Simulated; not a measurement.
## BAs (F-43m), generalised stacking fault

The calculation used DFT PBE, scalar-relativistic, plane waves, PAW. The runs took a 420 eV cutoff, a Γ-centred 9×9×4 mesh and Gaussian smearing (0.05 eV). No spin polarisation. Energies are free energies at this smearing, counted from the undisturbed cell; pressure is positive in compression.

Zero of the scan (relaxed at this level):

```
B As
1.0
     2.40441   -2.40441    0.00000
     2.40441    0.00000   -2.40441
     4.80882    4.80882    4.80882
B As
3 3
Direct
  0.00000 0.00000 0.79170
  0.33333 0.33333 0.45837
  0.66667 0.66667 0.12503
  0.66667 0.66667 0.87503
  0.00000 0.00000 0.54170
  0.33333 0.33333 0.20837
```

The cut lies on the cell's a–b face, a (1 -1 1) plane (indices in the standard cell, whose axes needn't be the Cartesian ones shown) of area 10.01 Å², between layers 2.08 Å apart. Vector c is tilted by f times 1·a + 0·b (length 3.400 Å) with the atoms' Cartesian places fixed: one unrelaxed fault a cell.

```
     f  γ (mJ/m²) shear traction, the slope of γ along the slip (GPa) gap on the mesh (eV)
0.0000          0                                                  0.0                  1.31
0.1000          ?                                                    ?                  0.79
0.2000        811                                                 23.2                  0.08
0.3000       1704                                                 28.3                  0.00
0.4000       2587                                                 21.1                  0.00
0.5000       2988                                                  0.3                  0.00
```

By symmetry 0.6000 repeats 0.4000, 0.8000 repeats 0.2000, 0.7000 repeats 0.3000, 0.9000 repeats 0.1000 in energy, with the opposite slope along the path. Where the gap reads zero the k-mesh, chosen for the insulator, is on the coarse side.

(1) Give the withheld values.

Answers

(1) γ (mJ/m²) at f = 0.1000: 205; shear traction, the slope of γ along the slip (GPa) at f = 0.1000: 12.0.

Cost: 6 runs of about 2.7 core-minutes in all, on Intel Xeon Platinum 8375C (Ice Lake) (shared hosts).